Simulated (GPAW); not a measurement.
The system is AlRu.

```
Ru Al
1.0
     2.99160    0.00000    0.00000
     0.00000    2.99160    0.00000
     0.00000    0.00000    2.99160
Ru Al
1 1
Direct
  0.50000 0.50000 0.50000
  0.00000 0.00000 0.00000
```

| Property | Result |
| --- | --- |
| Program | GPAW 26.7.0 |
| Task | relaxation of cell and atoms |
| Functional | LDA |
| Potentials or basis | the program's PAW data sets (release 1.2.1) made for this functional |
| Cutoff | 600 eV |
| Basis | pw |
| k mesh | 9 × 9 × 9 |
| Occupations | fermi-dirac, width 0.05 eV |
| Spin | no spin polarisation |

At the start: pressure -7.6 GPa; volume 13.39 Å³/atom.

Task: How do energy, volume and symmetry change on relaxing?

Result: Over 9 steps the energy falls by 11.1 meV/atom and the volume is 12.91 Å³/atom (-3.6 %); space group Pm-3m (No. 221, to 0.05 Å).

Step by step:
| step | energy change (eV) | largest force (eV/Å) | pressure (GPa) | volume (Å³) |
| --- | --- | --- | --- | --- |
| 1 | 0.0000 | 0.0000 | -7.60 | 26.77 |
| 2 | -0.0104 | 0.0000 | -5.68 | 26.52 |
| 3 | -0.0207 | 0.0000 | -2.14 | 26.08 |
| 4 | -0.0202 | 0.0000 | 2.31 | 25.59 |
| 5 | -0.0204 | 0.0000 | 2.14 | 25.61 |
| 6 | -0.0209 | 0.0000 | 1.82 | 25.64 |
| 7 | -0.0214 | 0.0000 | 1.37 | 25.69 |
| 8 | -0.0218 | 0.0000 | 0.83 | 25.75 |
| 9 | -0.0221 | 0.0000 | 0.24 | 25.81 |

Final structure:
```yaml
crystal:
  lattice:
    - [2.95535, 0.00000, 0.00000]
    - [0.00000, 2.95535, 0.00000]
    - [0.00000, 0.00000, 2.95535]
  atoms:
    - { symbol: Ru, position: [0.50000, 0.50000, 0.50000] }
    - { symbol: Al, position: [0.00000, 0.00000, 0.00000] }
```

Caveat: the real-space grid changes only in steps as the cell moves.

The LDA cell relaxation behind this (2 atoms in its input) took 1.7 min of wall time on one thread of Arm Neoverse V1. The host was shared with other jobs.
